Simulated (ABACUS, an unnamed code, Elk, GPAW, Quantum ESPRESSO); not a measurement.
# 8 crystals, 5 set-ups of PBE: the bulk modulus

The same calculation (PBE, Γ-centred k mesh with a spacing near 0.25 Å⁻¹, Fermi-Dirac smearing of 0.05 eV, no spin-orbit coupling) was run on each cell with:

- A: GPAW, GPAW PAW data sets (gpaw-data 1.2.1), cutoffs 600 to 800 eV
- B: Quantum ESPRESSO, SSSP 1.3 efficiency PBE, cutoffs 748 to 816 eV
- C: ABACUS, PseudoDojo NC SR 0.4.1 PBE standard, cutoffs 789 to 1143 eV
- D: unnamed code, unnamed-code PAW (earlier soft set), cutoff 420 eV
- E: Elk, APW+lo, large basis, all-electron

Moduli come from Birch-Murnaghan fits over scaled cells with fixed shape and fractions, which off cubic symmetry can lie above the relaxed values. Not every cell is the stable form of its formula. Spin polarisation and spin-orbit coupling are off unless named.

| crystal | A (GPa) | B (GPa) | C (GPa) | D (GPa) | E (GPa) |
| --- | --- | --- | --- | --- | --- |
| BiTe (Fm-3m) | 46.60 | 46.80 | 46.56 | 46.49 | 46.56 |
| Sn (I4_1/amd, 2 atoms) | 48.22 | 47.89 | 47.95 | 47.84 | 47.86 |
| ZrS2 (P-3m1, 3 atoms) | 87.86 | 87.58 | 87.53 | 87.58 | 87.62 |
| BAs (F-43m) | 132.28 | 131.96 | 131.25 | 131.35 | 131.44 |
| AlN (F-43m) | 192.45 | 194.35 | 192.94 | 193.34 | 192.63 |
| Ta (Im-3m) | 194.43 | 195.07 | 194.62 | 194.71 | 193.77 |
| RuAl (Pm-3m) | 202.41 | 204.27 | 204.04 | 203.99 | 203.55 |
| WSi2 (I4/mmm, 3 atoms) | 221.67 | 221.43 | 220.54 | 221.18 | 220.15 |

Against the all-electron result, the mean absolute deviation is A 0.43, B 0.44, C 0.18, D 0.23 %. The largest single deviation is +0.89 %, for AlN in B. The figures use the values as printed. The all-electron reference has errors of its own basis, so a deviation may be partly its. Meshes of this size aren't converged for metals, which the comparison doesn't need. The functional is the same throughout, so these differences measure potentials, basis sets and numerical settings.

Run times: PBE equation of state in the unnamed code (8 runs), 5.8 to 36 s each on one thread. Each time covers all that its run computed. The hosts were shared, and the unnamed code was a development build. Quantum ESPRESSO was version 7.5.
